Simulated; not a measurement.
## YCu: pressure against volume

YCu, Pm-3m, a = 3.463 Å. The structure is a Materials Project entry; whether it is the stable form wasn't checked. The program: r2SCAN, PAW, 500 eV, Γ-centred 12×12×12 mesh on 2 atoms, Gaussian smearing 0.10 eV; no spin polarisation. Symmetry fixes shape and atoms, so the cell is only scaled; pressure is positive in compression.

| V (Å³/atom) | P (GPa) |
| --- | --- |
| 19.517 | 5.25 |
| 20.140 | ? |
| 20.763 | 0.00 |
| 21.386 | -2.09 |
| 22.009 | -3.90 |

Question: Take V0 = 20.763 Å³/atom, fit the third-order Birch–Murnaghan form to the other rows, and predict the missing pressure.

Answer: With the Eulerian strain f = ½[(V0/V)^(2/3) − 1] and y = P/[3f(1 + 2f)^(5/2)], the form is the line y = B0 + 1.5 B0 (B0′ − 4) f. Rows (f, y): 0.02106, 75.0; -0.00976, 75.0; -0.01905, 75.2. Means f = -0.002583, y = 75.067; Σ(Δf)² = 0.0008817, ΣΔfΔy = -0.003293; the slope is their ratio. y = 75.06 − 3.735 f GPa, so B0 = 75.1 GPa and B0′ = 4 + 2 × (-3.735)/(3 × 75.06) = 3.97. At V = 20.140, f = 0.01026, y = 75.02 and P = 2.43 GPa. The run gave 2.43 GPa, the same to the digits shown.

Wall time of the runs with 2 atoms in the input, where recorded: r2SCAN single point (4 runs), 9.8 to 11 s each; r2SCAN cell relaxation, 44 s. They ran on one thread of Arm Neoverse V1. The times give a sense of scale, and aren't a controlled comparison. The hosts were shared with other jobs. The program was a development build.
